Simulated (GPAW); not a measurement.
# CdSe (Cadmoselite) (P6_3mc) in GPAW: notebook

Aim: see how the results for CdSe (Cadmoselite) move with the level of theory and the settings. Levels: PBE+D3(BJ), revTPSS+D3, PBE. Tasks: relaxation of cell and atoms, single point.

All numbers are computed with GPAW 26.7.0; they aren't measurements. Logs are shortened: lines on timing, memory, paths and dates and some standing lists are left out, and cuts for length are marked. The log counts tension as positive stress, the text compression.

**Experimental background.**

A printed reference work, data compilation reports, for a bulk crystal of CdSe at 2 K: band gap 1.841 eV.

The runs below are set against these values where they give the same quantity.

**1. Starting point**

The structure is hexagonal, space group P6_3mc (No. 186). Conventional cell: a = 4.300 Å, b = 4.300 Å, c = 7.020 Å, α = 90.00°, β = 90.00°, γ = 120.00°. Around Cd (site symmetry 3m) lie 4 Se at 2.61 to 2.70 Å. Around Se (site symmetry 3m) lie 4 Cd at 2.61 to 2.70 Å.

**2. Relaxation of cell and atoms, PBE+D3(BJ)**

File run.py:

```python
from ase.calculators.mixing import SumCalculator
from ase.filters import FrechetCellFilter
from ase.io import read, write
from ase.optimize import BFGS
from dftd3.ase import DFTD3
from gpaw import GPAW, PW

atoms = read('CdSe.cif')

calc = GPAW(mode=PW(600),
            xc='PBE',
            kpts={'size': (5, 5, 3), 'gamma': True},
            occupations={'name': 'fermi-dirac', 'width': 0.05},
            nbands=31,
            convergence={'density': 1e-05, 'energy': 1e-05},
            maxiter=150,
            txt='gpaw.txt')
atoms.calc = SumCalculator([calc, DFTD3(method='pbe', damping='d3bj')])
opt = BFGS(FrechetCellFilter(atoms), trajectory='relax.traj', logfile='-')
done = opt.run(fmax=0.01, steps=100)
calc.write('gs.gpw')
write('result.traj', atoms)
print('Converged:', done)
print('Cell:', atoms.cell.cellpar().round(4))
print('Volume:', round(atoms.get_volume(), 4))
print(atoms.get_scaled_positions().round(5))
```

File CdSe.cif:

```cif
data_CdSe
_cell_length_a 4.30000000
_cell_length_b 4.30000000
_cell_length_c 7.02000000
_cell_angle_alpha 90.00000000
_cell_angle_beta 90.00000000
_cell_angle_gamma 120.00000000
_space_group_name_H-M_alt 'P1'
_space_group_name_Hall 'P 1'
_space_group_IT_number 1
loop_
_space_group_symop_operation_xyz
'x,y,z'
loop_
_atom_site_label
_atom_site_type_symbol
_atom_site_symmetry_multiplicity
_atom_site_Wyckoff_symbol
_atom_site_fract_x
_atom_site_fract_y
_atom_site_fract_z
_atom_site_occupancy
Cd1 Cd 1 a 0.6666666667 0.3333333333 0.5000000000 1
Cd2 Cd 1 a 0.3333333333 0.6666666667 0.0000000000 1
Se1 Se 1 a 0.6666666667 0.3333333333 0.8850000000 1
Se2 Se 1 a 0.3333333333 0.6666666667 0.3850000000 1
```

Potentials or basis: GPAW PAW data sets (gpaw-data 1.2.1), pw.

On the command line:

```sh
OMP_NUM_THREADS=1 python run.py
```

gpaw.txt:

```text
__  _  _
 | _ |_)|_||  |
 |__||  | ||/\| - 26.7.0

Input parameters:
  mode=PW(ecut=600.0),
  convergence={'density': 1e-05, 'energy': 1e-05},
  kpts=MonkhorstPack(size=(5, 5, 3), gamma=True),
  maxiter=150,
  nbands=31,
  occupations=Occupations(name='fermi-dirac', width=0.05),
  xc=XC(name='PBE')

Diagonalizing LCAO Hamiltonian
Converting LCAO to pw mode

            Se

        Se  Cd

        Cd

Atoms  # Å, Bohr magnetons
|   | symbol |         x |        y |        z |    initial magnetic moments |
|---|--------|-----------|----------|----------|-----------------------------|
| 0 |     Cd |  2.150000 | 1.241303 | 3.510000 | ( 0.0000,  0.0000,  0.0000) |
| 1 |     Cd | -0.000000 | 2.482606 | 0.000000 | ( 0.0000,  0.0000,  0.0000) |
| 2 |     Se |  2.150000 | 1.241303 | 6.212700 | ( 0.0000,  0.0000,  0.0000) |
| 3 |     Se | -0.000000 | 2.482606 | 2.702700 | ( 0.0000,  0.0000,  0.0000) |

Unit cell  # Å
| periodic |         x |        y |        z |  lengths |     angles |
|----------|-----------|----------|----------|----------|------------|
|      yes |  4.300000 | 0.000000 | 0.000000 | 4.300000 |  90.000000 |
|      yes | -2.150000 | 3.723909 | 0.000000 | 4.300000 |  90.000000 |
|      yes |  0.000000 | 0.000000 | 7.020000 | 7.020000 | 120.000000 |

Number of symmetries: 6
Symmetry operations  # r_c * U_cc + t_c -> r_c
|   | kind |            matrix            |
|---|------|------------------------------|
| 0 |  σ   |  1, 1, 0,  0,-1, 0,  0, 0, 1 |
| 1 |  E   |  1, 0, 0,  0, 1, 0,  0, 0, 1 |
| 2 |  C3  |  0, 1, 0, -1,-1, 0,  0, 0, 1 |
| 3 |  σ   |  0,-1, 0, -1, 0, 0,  0, 0, 1 |
| 4 |  σ   | -1, 0, 0,  1, 1, 0,  0, 0, 1 |
| 5 |  C3  | -1,-1, 0,  1, 0, 0,  0, 0, 1 |

BZ-sampling:
  Number of BZ points: 75
  Number of IBZ points: 12
[... 196 lines left out ...]
Forces  # eV/Ang
|        x |       y |        z |
|----------|---------|----------|
| -0.00000 | 0.00000 |  0.28459 |  # Cd   0
| -0.00000 | 0.00000 |  0.28493 |  # Cd   1
| -0.00000 | 0.00000 | -0.28481 |  # Se   2
|  0.00000 | 0.00000 | -0.28474 |  # Se   3

Interpolating wave functions to new cell

            Se

        Se  Cd

        Cd

Atoms  # Å, Bohr magnetons
|   | symbol |         x |        y |        z |    initial magnetic moments |
|---|--------|-----------|----------|----------|-----------------------------|
| 0 |     Cd |  2.151932 | 1.242418 | 3.512741 | ( 0.0000,  0.0000,  0.0000) |
| 1 |     Cd | -0.000000 | 2.484837 | 0.004095 | ( 0.0000,  0.0000,  0.0000) |
| 2 |     Se |  2.151932 | 1.242418 | 6.206221 | ( 0.0000,  0.0000,  0.0000) |
| 3 |     Se | -0.000000 | 2.484837 | 2.697570 | ( 0.0000,  0.0000,  0.0000) |

Unit cell  # Å
| periodic |         x |         y |         z |  lengths |     angles |
|----------|-----------|-----------|-----------|----------|------------|
|      yes |  4.303863 |  0.000000 | -0.000000 | 4.303863 |  90.000000 |
|      yes | -2.151932 |  3.727255 | -0.000000 | 4.303863 |  90.000000 |
|      yes | -0.000000 | -0.000000 |  7.017303 | 7.017303 | 120.000000 |

Number of symmetries: 6
Symmetry operations  # r_c * U_cc + t_c -> r_c
|   | kind |            matrix            |
|---|------|------------------------------|
| 0 |  σ   |  1, 1, 0,  0,-1, 0,  0, 0, 1 |
| 1 |  E   |  1, 0, 0,  0, 1, 0,  0, 0, 1 |
| 2 |  C3  |  0, 1, 0, -1,-1, 0,  0, 0, 1 |
| 3 |  σ   |  0,-1, 0, -1, 0, 0,  0, 0, 1 |
| 4 |  σ   | -1, 0, 0,  1, 1, 0,  0, 0, 1 |
| 5 |  C3  | -1,-1, 0,  1, 0, 0,  0, 0, 1 |
[... 214 lines left out ...]
        Cd

Atoms  # Å, Bohr magnetons
|   | symbol |         x |        y |        z |    initial magnetic moments |
|---|--------|-----------|----------|----------|-----------------------------|
| 0 |     Cd |  2.163183 | 1.248914 | 3.529566 | ( 0.0000,  0.0000,  0.0000) |
| 1 |     Cd | -0.000000 | 2.497828 | 0.028201 | ( 0.0000,  0.0000,  0.0000) |
| 2 |     Se |  2.163183 | 1.248914 | 6.169253 | ( 0.0000,  0.0000,  0.0000) |
| 3 |     Se | -0.000000 | 2.497828 | 2.667811 | ( 0.0000,  0.0000,  0.0000) |

Unit cell  # Å
| periodic |         x |        y |         z |  lengths |     angles |
|----------|-----------|----------|-----------|----------|------------|
|      yes |  4.326366 | 0.000000 | -0.000000 | 4.326366 |  90.000000 |
|      yes | -2.163183 | 3.746743 |  0.000000 | 4.326366 |  90.000000 |
|      yes | -0.000000 | 0.000000 |  7.002793 | 7.002793 | 120.000000 |

Number of symmetries: 6
Symmetry operations  # r_c * U_cc + t_c -> r_c
|   | kind |            matrix            |
|---|------|------------------------------|
| 0 |  σ   |  1, 1, 0,  0,-1, 0,  0, 0, 1 |
| 1 |  E   |  1, 0, 0,  0, 1, 0,  0, 0, 1 |
| 2 |  C3  |  0, 1, 0, -1,-1, 0,  0, 0, 1 |
| 3 |  σ   |  0,-1, 0, -1, 0, 0,  0, 0, 1 |
| 4 |  σ   | -1, 0, 0,  1, 1, 0,  0, 0, 1 |
| 5 |  C3  | -1,-1, 0,  1, 0, 0,  0, 0, 1 |

BZ-sampling:
  Number of BZ points: 75
  Number of IBZ points: 12
[... 212 lines left out ...]
        Cd

Atoms  # Å, Bohr magnetons
|   | symbol |         x |        y |        z |    initial magnetic moments |
|---|--------|-----------|----------|----------|-----------------------------|
| 0 |     Cd |  2.162623 | 1.248591 | 3.529540 | ( 0.0000,  0.0000,  0.0000) |
| 1 |     Cd | -0.000000 | 2.497182 | 0.026880 | ( 0.0000,  0.0000,  0.0000) |
| 2 |     Se |  2.162623 | 1.248591 | 6.172845 | ( 0.0000,  0.0000,  0.0000) |
| 3 |     Se | -0.000000 | 2.497182 | 2.670125 | ( 0.0000,  0.0000,  0.0000) |

Unit cell  # Å
| periodic |         x |        y |         z |  lengths |     angles |
|----------|-----------|----------|-----------|----------|------------|
|      yes |  4.325246 | 0.000000 | -0.000000 | 4.325246 |  90.000000 |
|      yes | -2.162623 | 3.745773 |  0.000000 | 4.325246 |  90.000000 |
|      yes | -0.000000 | 0.000000 |  7.005366 | 7.005366 | 120.000000 |

Number of symmetries: 6
Symmetry operations  # r_c * U_cc + t_c -> r_c
|   | kind |            matrix            |
|---|------|------------------------------|
| 0 |  σ   |  1, 1, 0,  0,-1, 0,  0, 0, 1 |
| 1 |  E   |  1, 0, 0,  0, 1, 0,  0, 0, 1 |
| 2 |  C3  |  0, 1, 0, -1,-1, 0,  0, 0, 1 |
| 3 |  σ   |  0,-1, 0, -1, 0, 0,  0, 0, 1 |
| 4 |  σ   | -1, 0, 0,  1, 1, 0,  0, 0, 1 |
| 5 |  C3  | -1,-1, 0,  1, 0, 0,  0, 0, 1 |

BZ-sampling:
  Number of BZ points: 75
  Number of IBZ points: 12
[... 2108 lines left out ...]
Stress tensor  # eV/Ang^3
|         x |         y |         z |
|-----------|-----------|-----------|
| -0.012332 |  0.000000 |  0.000000 |
|  0.000000 | -0.012332 |  0.000000 |
|  0.000000 | -0.000000 | -0.012696 |

Forces  # eV/Ang
|        x |        y |        z |
|----------|----------|----------|
|  0.00000 |  0.00000 | -0.01092 |  # Cd   0
| -0.00000 |  0.00000 | -0.01103 |  # Cd   1
|  0.00000 | -0.00000 |  0.01057 |  # Se   2
| -0.00000 |  0.00000 |  0.01078 |  # Se   3

# Writing to gs.gpw (mode='')
```

stdout:

```text
Step          Energy          fmax
BFGS:    0      -12.574074        0.286740
BFGS:    1      -12.580269        0.247019
BFGS:    2      -12.596336        0.080000
BFGS:    3      -12.596462        0.064199
BFGS:    4      -12.596567        0.052251
BFGS:    5      -12.596842        0.022768
BFGS:    6      -12.596970        0.020238
BFGS:    7      -12.597029        0.023740
BFGS:    8      -12.597073        0.027422
BFGS:    9      -12.597145        0.027939
BFGS:   10      -12.597247        0.021293
BFGS:   11      -12.597319        0.009040
Converged: True
Cell: [  4.3185   4.3185   7.0503  90.      90.     120.    ]
Volume: 113.8705
[[0.66667 0.33333 0.50493]
 [0.33333 0.66667 0.00493]
 [0.66667 0.33333 0.88006]
 [0.33333 0.66667 0.38006]]
```

Wall time 4 min (1 thread of Arm Neoverse V1, shared host); peak memory 0.27 GiB.

Results:

- Free energy: -12.5973 eV
- Relaxed volume: 28.47 Å³/atom
- Relaxed cell: a = 4.319 Å, b = 4.319 Å, c = 7.050 Å, α = 90.00°, β = 90.00°, γ = 120.00°
- Space group after relaxing (to 0.05 Å): P6_3mc (No. 186)
- Energy gained by relaxing: 5.8 meV/atom
- Ionic steps: 12
- Pressure after relaxing: 0.0 GPa
- Largest force after relaxing: 0.009 eV/Å
- Band gap on the k mesh: 0.63 eV, direct
- Dispersion energy per atom: -0.314 eV

Forces in eV/Å, atoms in the order of the input:
```
Cd   0.000  0.000 -0.009
Cd   0.000  0.000 -0.009
Se   0.000  0.000  0.008
Se   0.000  0.000  0.008
```

Step by step:
| step | energy change (eV) | largest force (eV/Å) | pressure (GPa) | volume (Å³) |
| --- | --- | --- | --- | --- |
| 1 | 0.0000 | 0.2867 | 0.75 | 112.41 |
| 2 | -0.0062 | 0.2471 | 0.65 | 112.57 |
| 3 | -0.0223 | 0.0135 | 0.14 | 113.51 |
| 4 | -0.0224 | 0.0047 | 0.15 | 113.50 |
| 5 | -0.0225 | 0.0117 | 0.13 | 113.54 |
| 6 | -0.0228 | 0.0228 | 0.02 | 113.77 |
| 7 | -0.0229 | 0.0202 | -0.06 | 113.95 |
| 8 | -0.0230 | 0.0124 | -0.10 | 114.04 |
| 9 | -0.0230 | 0.0055 | -0.11 | 114.06 |
| 10 | -0.0231 | 0.0036 | -0.10 | 114.05 |
| 11 | -0.0232 | 0.0104 | -0.07 | 113.97 |
| 12 | -0.0232 | 0.0087 | -0.03 | 113.87 |

Final structure:
```
Cd Se
1.0
     4.31854    0.00000    0.00000
    -2.15927    3.73997    0.00000
     0.00000    0.00000    7.05027
Cd Se
2 2
Direct
  0.66667 0.33333 0.50493
  0.33333 0.66667 0.00493
  0.66667 0.33333 0.88006
  0.33333 0.66667 0.38006
```

Caveat: the real-space grid changes only in steps as the cell moves. Zero-point motion and thermal expansion aren't in these numbers.

(Part 1 of 2 ends here.)
